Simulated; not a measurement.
# CrWN2 (R3m): reference runs

How does CrWN2 come out in PBEsol? The cell is run as given and disturbed.

All numbers are computed with an electronic-structure code; they aren't measurements. Logs are shortened: lines on timing, memory, paths and dates and some standing lists are left out, and cuts for length are marked.

**1. The crystal as given**

The structure is trigonal, space group R3m (No. 160). Conventional cell: a = 2.857 Å, b = 2.857 Å, c = 15.989 Å, α = 90.00°, β = 90.00°, γ = 120.00°. W (site symmetry 3m) is surrounded by 6 N at 2.13 to 2.14 Å. Cr (site symmetry 3m) is surrounded by 6 N at 2.11 Å. Around N (site symmetry 3m) lie 3 Cr at 2.11 Å and 3 W at 2.13 Å. Around N (site symmetry 3m) lie 3 Cr at 2.11 Å and 3 W at 2.14 Å.

The cell comes from a database or a generator and needn't be the stable form of this composition.

**2. Single point, PBEsol, collinear spin, ferromagnetic start**

Contents of input.yaml:

```yaml
crystal:
  lattice:
    - [1.4284568561, 0.8247199504, 5.3295469576]
    - [-1.4284568561, 0.8247199504, 5.3295469576]
    - [0.0, -1.6494399008, 5.3295469576]
  atoms:
    - { symbol: W, position: [0.001612, 0.001612, 0.001612] }
    - { symbol: Cr, position: [0.167906, 0.167906, 0.167906], spin: 3.0 }
    - { symbol: "N", position: [0.752632, 0.752632, 0.752632] }
    - { symbol: "N", position: [0.583049, 0.583049, 0.583049] }
hamiltonian:
  xc: pbesol
  pseudopotentials: { kind: paw }
magnetization:
  spin_polarized: true
kpoints:
  mp_grid: { grid: [11, 11, 11] }
scf:
  occupations: { method: fermi_dirac, width: 0.05 }
output:
  forces: true
  stress: true
  eigenvalues: true
```

Potentials or basis: built-in PAW.

Run with:

```console
> dft run input.yaml --threads 2 --pin off --max-ram 5632MiB --backend cpu --events-out ev --progress --plain --runs-dir out
```

Standard output:

```text
Warning: RAYON_NUM_THREADS=2 ignored (pool sized by the plan → 2); use --threads N
basis.fft_grid_basis auto: the FFT boxes are laid along the combinations [[1, 0, -1], [0, 1, -1], [0, 0, 1]] of the cell's own vectors, 2.857, 2.857 and 5.579 Å long. The dense box has 20×20×40 points. Along the cell's own vectors, as sized, it would have 40×40×40, 4.00 times as many. Of the 6 symmetry operations that the crystal satisfies within crystal.symmetry.tolerance (time reversal apart; of a slab, those that keep its plane) the dense box along the cell's own vectors carries 6, and the one as laid loses 4 of those. basis.fft_grid_basis: typed keeps the cell's own vectors: state it where this run's energies or levels are differenced outside the engine with another run's, or held beside a run that keeps those vectors.
Engine: dft, aarch64-unknown-linux-gnu
Pseudopotentials: kind: paw
Pseudopotential: W, paw, valence charge 14, recommended cutoff 420 eV (normal), W.paw
Pseudopotential: Cr, paw, valence charge 14, recommended cutoff 420 eV (normal), Cr.paw
Pseudopotential: N, paw, valence charge 5, recommended cutoff 420 eV (normal), N.paw
Functional definition: PBEsol
  exchange = pbesol_x
  correlation = pbesol_c
Crystal: 4 atoms, lattice volume = 37.672 Å³
Basis set: ecut = 420 eV, 749 PW (Γ), FFT grids on a1−a3, a2−a3, a3, exchange–correlation on 40×40×80 points (8 copies of the dense FFT grid, shifted against one another)
Bands: 25, of which v1, the nominal top of the filled ones, is band 19 counted from 1 (18 counted from 0)
Symmetry: 6 space group operations
Space group: R3m (ITA 160), of the structure as read, at distance tolerance 3.4e-5 Å
Magnetic group: BNS 160.65 (UNI 1295), of the structure as read, at distance tolerance 3.4e-5 Å
k-points: 146 of 1331 (time reversal used)
Non-local potential: W, projectors of the file, l = 0: 3, l = 1: 2, l = 2: 2, l = 3: 1
Non-local potential: Cr, projectors of the file, l = 0: 3, l = 1: 2, l = 2: 3, l = 3: 1
Non-local potential: N, projectors of the file, l = 0: 2, l = 1: 2, l = 2: 1
PAW form: soft (Blöchl's): semilocal exchange-correlation on the pseudo side does not see the compensation charge
PAW frozen core: W, regenerated for the run's functional, and the local potential with it (the file was generated under x = pbe(κ = 0.804, μ = 0.2195149727645171), c = pbe(β = 0.06672455060314922))
PAW frozen core: Cr, regenerated for the run's functional, and the local potential with it (the file was generated under x = pbe(κ = 0.804, μ = 0.2195149727645171), c = pbe(β = 0.06672455060314922))
PAW frozen core: N, regenerated for the run's functional, and the local potential with it (the file was generated under x = pbe(κ = 0.804, μ = 0.2195149727645171), c = pbe(β = 0.06672455060314922))
PAW one-centre angular grid: W, 590 points (default); XC on 64 Gauss nodes
PAW one-centre angular grid: Cr, 590 points (default); XC on 64 Gauss nodes
PAW one-centre angular grid: N, 110 points (default); XC on 64 Gauss nodes
Initial density: superposition of atomic densities (chi_scale 0.1, normalization cell, long waves kept (reshape's long-wave potential 0.35 eV rms))
Starting moments: Σ|m| = 3 μB on 1 of 4 sites
Initial wavefunctions: pseudopotential atomic-orbital guess
Functional: x = pbesol(κ = 0.804, μ = 0.12345679012345678), c = pbesol(β = 0.046)
SCF iter   1: F=—  HF=-14367.859286 eV  |F-HF|=—  |Δ(HF+E_count)|=         —  Δρ=8.04e-2 (↑7.26e-2 ↓8.04e-2)  dr2=2.06e1  dr2_m=1.73e-1  M=2.247 μB ∫|m|=2.311 μB  β_m=0.30  ethr=3.10e-3  ⟨swp⟩=5.7  Hψ=26912  notcnv=0
Mixer restart at iter 1: flushing history
preconditioner: auto → Kerker (q_TF=auto, 2.732 Å⁻¹)  [metal: Δε(μ)=0.007 eV  Ē_g=10.088 eV  σ=0.050 eV  W_gap=0.04  n_scr=16 (ndim 8)  ℏωp=28.4 eV  f_vac=0.000  D(μ)=2.24/eV (n_scr^D=28)]
spin=Collinear: Kerker preconditioning applied to the charge; magnetization (m = ρ↑ − ρ↓) channel mixes plain (no charge-response kernel on spin).
SCF iter   2: F=—  HF=-14365.971417 eV  |F-HF|=—  |Δ(HF+E_count)|=    1.89e0  Δρ=5.31e-2 (↑4.57e-2 ↓5.31e-2)  dr2=8.23e0  dr2_m=2.34e-1  M=2.000 μB ∫|m|=2.068 μB  β_m=0.50  ethr=3.10e-3  ⟨swp⟩=2.5  Hψ=14049  notcnv=0  defer=190
SCF iter   3: F=—  HF=-14364.611470 eV  |F-HF|=—  |Δ(HF+E_count)|=    1.36e0  Δρ=2.23e-2 (↑2.23e-2 ↓2.01e-2)  dr2=5.96e-1  dr2_m=8.89e-2  M=1.692 μB ∫|m|=1.766 μB  β_m=0.67  ethr=3.10e-3  ⟨swp⟩=3.7  Hψ=15092  notcnv=0  defer=187
SCF iter   4: F=—  HF=-14364.513153 eV  |F-HF|=—  |Δ(HF+E_count)|=   9.83e-2  Δρ=1.94e-2 (↑1.94e-2 ↓5.44e-3)  dr2=1.37e-1  dr2_m=3.44e-2  M=1.509 μB ∫|m|=1.578 μB  β_m=0.67  ethr=1.57e-3  ⟨swp⟩=2.6  Hψ=12377  notcnv=0  defer=118
SCF iter   5: F=—  HF=-14364.534803 eV  |F-HF|=—  |Δ(HF+E_count)|=   2.16e-2  Δρ=2.28e-3 (↑2.28e-3 ↓2.20e-3)  dr2=4.81e-3  dr2_m=2.20e-4  M=1.543 μB ∫|m|=1.610 μB  β_m=0.71  ethr=3.62e-4  ⟨swp⟩=2.5  Hψ=14401  notcnv=0  defer=118
SCF iter   6: F=—  HF=-14364.532573 eV  |F-HF|=—  |Δ(HF+E_count)|=   2.23e-3  Δρ=1.25e-3 (↑1.25e-3 ↓9.15e-4)  dr2=1.23e-3  dr2_m=1.12e-4  M=1.529 μB ∫|m|=1.595 μB  β_m=0.83  ethr=1.27e-5  ⟨swp⟩=2.2  Hψ=16029  notcnv=0  defer=97
SCF iter   7: F=—  HF=-14364.532459 eV  |F-HF|=—  |Δ(HF+E_count)|=   1.14e-4  Δρ=1.33e-3 (↑1.33e-3 ↓3.70e-4)  dr2=1.22e-3  dr2_m=1.27e-4  M=1.539 μB ∫|m|=1.604 μB  β_m=0.91  ethr=3.25e-6  ⟨swp⟩=2.0  Hψ=13147  notcnv=0  defer=97
SCF iter   8: F=—  HF=-14364.532544 eV  |F-HF|=—  |Δ(HF+E_count)|=   8.51e-5  Δρ=8.21e-4 (↑8.21e-4 ↓1.98e-4)  dr2=3.92e-4  dr2_m=5.09e-5  M=1.538 μB ∫|m|=1.604 μB  β_m=0.90  ethr=3.21e-6  ⟨swp⟩=1.5  Hψ=7474  notcnv=0  defer=97
SCF iter   9: F=—  HF=-14364.532519 eV  |F-HF|=—  |Δ(HF+E_count)|=   2.50e-5  Δρ=1.22e-4 (↑1.22e-4 ↓9.37e-5)  dr2=1.68e-5  dr2_m=3.80e-7  M=1.534 μB ∫|m|=1.600 μB  β_m=0.78  ethr=1.03e-6  ⟨swp⟩=2.1  Hψ=9100  notcnv=0  defer=97
SCF iter  10: F=—  HF=-14364.532512 eV  |F-HF|=—  |Δ(HF+E_count)|=   6.98e-6  Δρ=4.53e-5 (↑4.53e-5 ↓2.88e-5)  dr2=8.93e-7  dr2_m=3.54e-7  M=1.533 μB ∫|m|=1.599 μB  β_m=0.89  ethr=4.42e-8  ⟨swp⟩=2.2  Hψ=11279  notcnv=0  defer=97
SCF iter  11: F=—  HF=-14364.532512 eV  |F-HF|=—  |Δ(HF+E_count)|=   1.40e-7  Δρ=1.55e-5 (↑1.55e-5 ↓9.84e-6)  dr2=6.44e-8  dr2_m=4.72e-8  M=1.533 μB ∫|m|=1.598 μB  β_m=0.95  ethr=2.35e-9  ⟨swp⟩=2.3  Hψ=9337  notcnv=0  defer=97
SCF iter  12: F=-14364.532512 eV  HF=-14364.532512 eV  |F-HF|=5.76e-9  |Δ(HF+E_count)|=   1.81e-8  Δρ=1.79e-6 (↑1.79e-6 ↓1.71e-6)  dr2=6.35e-9  dr2_m=8.97e-11  M=1.533 μB ∫|m|=1.598 μB  ethr=1.70e-10  ⟨swp⟩=4.3  Hψ=24361  notcnv=0
SCF 1 converged in 12 iterations: F = -14364.532512 eV  dr2 = 6.35e-9
SCF converged after 12 iterations
Magnetization: 1.5332 μB (19.7666 up, 18.2334 down)
Absolute magnetization: 1.5999 μB (∫|ρ↑−ρ↓|, with the PAW one-centre terms)
Spin contamination: 0.0380 ħ² per cell (⟨S²⟩ above its minimum at these occupations)
Per-site moments (μB) at R_I (Å): [(0.028534582744915823, 0.8788893671408858), (1.2911458286997086, 0.868367111100716), (-0.00972114029285789, 0.868904213185997), (0.006435252806255645, 0.868367111100716)]
Free energy (F): -14364.532512 eV
Harris-Foulkes:  -14364.532512 eV  (|F-HF|=5.76e-9)
Internal energy: -14364.507705 eV  (E = F + TS)
E sigma→0 (E₀):  -14364.520109 eV
Entropy (-TS):   -0.024807 eV (-6.202 meV/atom)
Fermi energy:    20.457990 eV
--- Per-component energies (eV) ---
  E_band       = -172.608876
  E_kinetic    = 1058.419917
  E_local      = -2093.719712  (includes V_loc(G=0)·N_el)
  E_nonlocal   = 175.224873
  E_hartree    = 831.218346
  E_xc         = -523.892040
  E_vxc        = -569.623744  (∫ρ·V_xc dr)
  E_paw        = -9849.022803  (= ΣΔE_a)
  E_vpaw       = -405.347436  (= ΣTr[D̂ρ^β])
  E_aug_tail   = 0.000432  (compensation charges beyond the density's cutoff)
  E_ewald      = -3963.174708
  E_core_change = 0.437989  (= ΣΔE_core)
  E_smearing   = -0.024807  (= −TS)
  E_closure    = -0.000000  (closes the sum)
  Σ components = -14364.532512   (vs F -14364.532512, Δ=0.00e0)
--- Forces (eV/Å), atoms counted from 1 ---
  atom   1  W      0.00000000    -0.00000000    -0.18921795
  atom   2  Cr     0.00000000    -0.00000000    -0.22811312
  atom   3  N      0.00000000     0.00000000     0.12140222
  atom   4  N      0.00000000     0.00000000     0.29586965
  max |Σ_I F_I| component: 5.92e-5 eV/Å
--- Stress (GPa, compression-positive) ---
       -7.555223       0.000000       0.000000
        0.000000      -7.555223      -0.000000
        0.000000      -0.000000     -12.446340
  P = ⅓ Tr σ = -9.1856 GPa (-91.856 kbar)
--- Band table (eV; the first three rows and the last of 292) ---
  k-point 0 ↑: bands = ["-55.1025", "-52.1960", "-23.7465", "-23.5632", "-23.5632", "-19.6105", "-18.9165", "-18.9165", "1.7246", "4.4461", "10.2384", "15.2138", "15.2138", "15.2282", "15.2282", "16.2260", "17.1778", "18.9819", "18.9819", "20.2205", "20.2205", "20.7832", "21.7072", "21.7072", "23.4439"]
  k-point 1 ↑: bands = ["-55.0966", "-52.1934", "-23.7422", "-23.5837", "-23.5679", "-19.5963", "-18.9981", "-18.9344", "1.9009", "4.4083", "10.4789", "14.7460", "15.0599", "15.0740", "15.4248", "16.2623", "16.8093", "18.8405", "19.0270", "20.0068", "20.4977", "20.8310", "21.7626", "21.9381", "23.3056"]
  k-point 2 ↑: bands = ["-55.0809", "-52.1863", "-23.7308", "-23.6383", "-23.5805", "-19.5579", "-19.2123", "-18.9821", "2.3879", "4.3105", "11.0833", "13.7871", "14.5677", "14.9068", "15.6509", "15.7921", "16.7875", "18.3982", "19.2144", "19.8030", "20.2841", "21.3087", "22.1714", "22.4273", "23.3435"]
  k-point 145 ↓: bands = ["-55.0752", "-50.6757", "-22.4900", "-21.9734", "-21.9564", "-19.5853", "-18.9685", "-18.9048", "2.5892", "3.4654", "12.2064", "13.7870", "14.3427", "14.7984", "16.2193", "16.2527", "18.1692", "19.3761", "19.9058", "20.5562", "20.7018", "20.9261", "22.7837", "23.0941", "23.6630"]
```

It took 22 s on 2 threads of Arm Neoverse V2, shared host; peak memory 0.54 GiB.

Results:

```
Free energy            : -14364.5325 eV
Pressure               : -9.2 GPa
Largest force          : 0.296 eV/Å
Band gap on the k mesh : none (metal or under the smearing width)
Net moment             : 1.53 μB per cell
Absolute moment        : 1.60 μB per cell
Site moments           : W +0.03; Cr +1.29; N -0.01, +0.01 μB
```

Forces on the atoms (eV/Å):
```
W    0.000  0.000 -0.189
Cr   0.000  0.000 -0.228
N    0.000  0.000  0.121
N    0.000  0.000  0.296
```

Caveat: the pressure holds a Pulay correction of +0.6 GPa for the finite cutoff; a cell with one magnetic atom can't hold antiferromagnetic order, which such compounds often take; the PAW data sets come from PBE, with cores solved anew for the run's functional, which leaves a small shift of forces and pressure.

**3. Single point, PBEsol, collinear spin, ferromagnetic start (atoms moved at random, drawn with an rms of 0.05 Å)**

Contents of input.yaml:

```yaml
crystal:
  lattice:
    - [1.4284568561, 0.8247199504, 5.3295469576]
    - [-1.4284568561, 0.8247199504, 5.3295469576]
    - [0.0, -1.6494399008, 5.3295469576]
  atoms:
    - { symbol: W, position: [-0.005672, 0.003446, 0.004768] }
    - { symbol: Cr, position: [0.13639, 0.190809, 0.180388], spin: 3.0 }
    - { symbol: "N", position: [0.742441, 0.746802, 0.770973] }
    - { symbol: "N", position: [0.580494, 0.584213, 0.577452] }
hamiltonian:
  xc: pbesol
  pseudopotentials: { kind: paw }
magnetization:
  spin_polarized: true
kpoints:
  mp_grid: { grid: [11, 11, 11] }
scf:
  occupations: { method: fermi_dirac, width: 0.05 }
output:
  forces: true
  stress: true
  eigenvalues: true
  write_density: true
  write_potential: true
  elf: true
  volumetric_format: npy
```

Potentials or basis: built-in PAW.

Run with:

```console
> dft run input.yaml --threads 2 --pin off --max-ram 5632MiB --backend cpu --events-out ev --progress --plain --runs-dir out
```

Standard output:

```text
Warning: RAYON_NUM_THREADS=2 ignored (pool sized by the plan → 2); use --threads N
basis.fft_grid_basis auto: the FFT boxes are laid along the combinations [[1, -1, 0], [0, 1, 0], [0, -1, 1]] of the cell's own vectors, 2.857, 5.579 and 2.857 Å long. The dense box has 20×40×20 points. Along the cell's own vectors, as sized, it would have 40×40×40, 4.00 times as many. basis.fft_grid_basis: typed keeps the cell's own vectors: state it where this run's energies or levels are differenced outside the engine with another run's, or held beside a run that keeps those vectors. Those combinations have planes normal to reciprocal vector 3, as the cell's own vectors have. Each planar average written beside output.write_density, output.write_potential has a row for each plane of the box: 20. The volumetric files lie along those combinations, not along the cell's own vectors: a cube or XSF file states them, and fields.json those of NumPy files.
[... 8 set-up lines as earlier in the session ...]
Crystal: 4 atoms, lattice volume = 37.672 Å³
Basis set: ecut = 420 eV, 749 PW (Γ), FFT grids on a1−a2, a2, −a2+a3, exchange–correlation on 40×80×40 points (8 copies of the dense FFT grid, shifted against one another)
Bands: 25, of which v1, the nominal top of the filled ones, is band 19 counted from 1 (18 counted from 0)
Symmetry: 1 space group operations
Space group: P1 (ITA 1), of the structure as read, at distance tolerance 3.4e-5 Å
[... 54 lines left out ...]
  E_vxc        = -569.471417  (∫ρ·V_xc dr)
  E_paw        = -9848.844553  (= ΣΔE_a)
  E_vpaw       = -405.123731  (= ΣTr[D̂ρ^β])
  E_aug_tail   = 0.000446  (compensation charges beyond the density's cutoff)
  E_ewald      = -3962.042361
  E_core_change = 0.437989  (= ΣΔE_core)
  E_smearing   = -0.025750  (= −TS)
  E_closure    = 0.000000  (closes the sum)
  Σ components = -14364.481947   (vs F -14364.481947, Δ=0.00e0)
--- Forces (eV/Å), atoms counted from 1 ---
  atom   1  W     -0.03963750    -0.16594970     0.13698340
  atom   2  Cr     0.39558074     0.04301464    -0.52750945
  atom   3  N     -0.21797950     0.34745506    -0.37893323
  atom   4  N     -0.13796774    -0.22452083     0.76946569
  max |Σ_I F_I| component: 6.41e-6 eV/Å
--- Stress (GPa, compression-positive) ---
       -7.494538       0.213406      -0.274940
        0.213406      -8.983049       0.359988
       -0.274935       0.359990     -15.086470
  P = ⅓ Tr σ = -10.5214 GPa (-105.214 kbar)
--- Band table (eV; the first three rows and the last of 1332) ---
  k-point 0 ↑: bands = ["-55.1086", "-52.1821", "-23.7355", "-23.5574", "-23.5422", "-19.6144", "-18.9109", "-18.9050", "1.7510", "4.4383", "10.2591", "15.0597", "15.1588", "15.3860", "15.4481", "16.1919", "17.1884", "18.9581", "19.0791", "20.1308", "20.3179", "20.7389", "21.5557", "21.6599", "23.2978"]
  k-point 1 ↑: bands = ["-55.1028", "-52.1794", "-23.7313", "-23.5648", "-23.5602", "-19.6005", "-18.9879", "-18.9262", "1.9241", "4.4055", "10.5019", "14.7849", "15.0068", "15.1349", "15.5176", "16.2113", "16.8487", "18.8614", "19.0671", "19.9905", "20.5145", "20.8407", "21.6010", "21.9083", "23.2342"]
  k-point 2 ↑: bands = ["-55.0872", "-52.1723", "-23.7200", "-23.6182", "-23.5744", "-19.5630", "-19.1993", "-18.9736", "2.4023", "4.3219", "11.1168", "13.8396", "14.5674", "14.8757", "15.6517", "15.7995", "16.8132", "18.4524", "19.2363", "19.8055", "20.3473", "21.3106", "22.0284", "22.4116", "23.2768"]
  k-point 665 ↓: bands = ["-55.0167", "-50.7288", "-22.5335", "-22.3138", "-22.0920", "-19.8153", "-19.4086", "-19.0990", "3.9882", "4.3606", "11.1264", "12.6181", "13.2145", "14.5956", "14.8302", "15.6058", "17.6150", "19.0206", "21.9577", "21.9792", "22.2991", "22.8988", "23.2084", "23.9751", "24.3793"]
```

rho_z.tsv:

```text
# z_ang	rho[e/angstrom^3]	rho_spin[e/angstrom^3]
# format = dft-planar-average/11
# lattice	1.428456856	0.824719950	5.329546958
# lattice	-1.428456856	0.824719950	5.329546958
# lattice	0.000000000	-1.649439901	5.329546958
# sites	4
# site	74	-0.013024670	-0.009700356	0.013547708
# site	24	-0.077735194	-0.027691622	2.705208752
# site	7	-0.006229500	-0.043465216	12.045927306
# site	7	-0.005312431	0.008084730	9.284918198
0.000000	1.243297e0	4.502124e-2
0.278948	1.384601e0	6.315604e-2
0.557895	1.521384e0	8.335355e-2
0.836843	1.573444e0	9.828607e-2
1.115791	1.485351e0	9.989922e-2
1.394738	1.272721e0	8.721301e-2
1.673686	1.012835e0	6.738960e-2
1.952634	7.914285e-1	4.838022e-2
2.231581	6.568098e-1	3.342329e-2
2.510529	6.072546e-1	2.190300e-2
2.789477	6.144703e-1	1.321970e-2
3.068424	6.522004e-1	7.589428e-3
3.347372	7.039031e-1	4.512791e-3
3.626320	7.602277e-1	3.322443e-3
3.905267	8.173395e-1	3.718151e-3
4.184215	8.797782e-1	5.511090e-3
4.463163	9.511848e-1	8.600922e-3
4.742111	1.021118e0	1.343153e-2
5.021058	1.080574e0	2.090085e-2
5.300006	1.144376e0	3.124648e-2
```

v_z.tsv:

```text
# z_ang	v_es[eV]	v_tot_up[eV]	v_tot_dn[eV]
# format = dft-planar-average/11
# xc	pbesol
# density_cutoff_ev	1680
# datasets	W=:simpson_from_first_knot:soft:shift=-887417	Cr=:simpson_from_first_knot:soft:shift=-673940	N=:simpson_from_first_knot:soft:shift=-194789
# lattice	1.428456856	0.824719950	5.329546958
# lattice	-1.428456856	0.824719950	5.329546958
# lattice	0.000000000	-1.649439901	5.329546958
# sites	4
# site	74	-0.013024670	-0.009700356	0.013547708
# site	24	-0.077735194	-0.027691622	2.705208752
# site	7	-0.006229500	-0.043465216	12.045927306
# site	7	-0.005312431	0.008084730	9.284918198
0.000000	3.270849e0	-1.186966e1	-1.166306e1
0.278948	3.390050e0	-1.171151e1	-1.150058e1
0.557895	3.871620e0	-1.107338e1	-1.085105e1
0.836843	4.806573e0	-9.843597e0	-9.609070e0
1.115791	6.217058e0	-8.002785e0	-7.764395e0
1.394738	7.959057e0	-5.759843e0	-5.527378e0
1.673686	9.724070e0	-3.528436e0	-3.305559e0
1.952634	1.116752e1	-1.730608e0	-1.516455e0
2.231581	1.215168e1	-5.283602e-1	-3.255900e-1
2.510529	1.267862e1	7.762664e-2	2.591704e-1
2.789477	1.270130e1	5.614003e-2	2.016011e-1
3.068424	1.214588e1	-6.379358e-1	-5.368549e-1
3.347372	1.108346e1	-1.920629e0	-1.858698e0
3.626320	9.739184e0	-3.553142e0	-3.515085e0
3.905267	8.394503e0	-5.225618e0	-5.184582e0
4.184215	7.230318e0	-6.734688e0	-6.663203e0
4.463163	6.229783e0	-8.079571e0	-7.964598e0
4.742111	5.244227e0	-9.383150e0	-9.224284e0
5.021058	4.278452e0	-1.061120e1	-1.042046e1
5.300006	3.558247e0	-1.150974e1	-1.130574e1
```

It took 2.3 min on 2 threads of Arm Neoverse V2, shared host; peak memory 1.3 GiB.

What came out:

- Free energy: -14364.4819 eV
- Pressure: -10.5 GPa
- Largest force: 0.813 eV/Å
- Band gap on the k mesh: none (metal or under the smearing width)
- Net moment: 1.43 μB per cell
- Absolute moment: 1.49 μB per cell
- Site moments: W +0.03; Cr +1.17; N -0.01, +0.00 μB

Forces in eV/Å, atoms in the order of the input:
```
W   -0.040 -0.166  0.137
Cr   0.396  0.043 -0.528
N   -0.218  0.347 -0.379
N   -0.138 -0.225  0.769
```

Levels at points of the mesh, in eV from the Fermi level:
Spin up:
| k point | band 16 | band 17 | band 18 | band 19 | band 20 | band 21 | band 22 | band 23 | band 24 | band 25 |
| --- | --- | --- | --- | --- | --- | --- | --- | --- | --- | --- |
| (0.00, 0.00, 0.00) | -4.27 | -3.28 | -1.51 | -1.38 | -0.33 | -0.15 | 0.28 | 1.09 | 1.20 | 2.83 |
Spin down:
```
           k point  band 16  band 17  band 18  band 19  band 20  band 21
(0.00, 0.00, 0.00)    -3.89    -3.25    -0.22    -0.05     0.21     0.43
```

Caveat: the pressure holds a Pulay correction of +0.6 GPa for the finite cutoff; a cell with one magnetic atom can't hold antiferromagnetic order, which such compounds often take; the PAW data sets come from PBE, with cores solved anew for the run's functional, which leaves a small shift of forces and pressure. The run has no spin-orbit coupling, so splittings on W are missing.
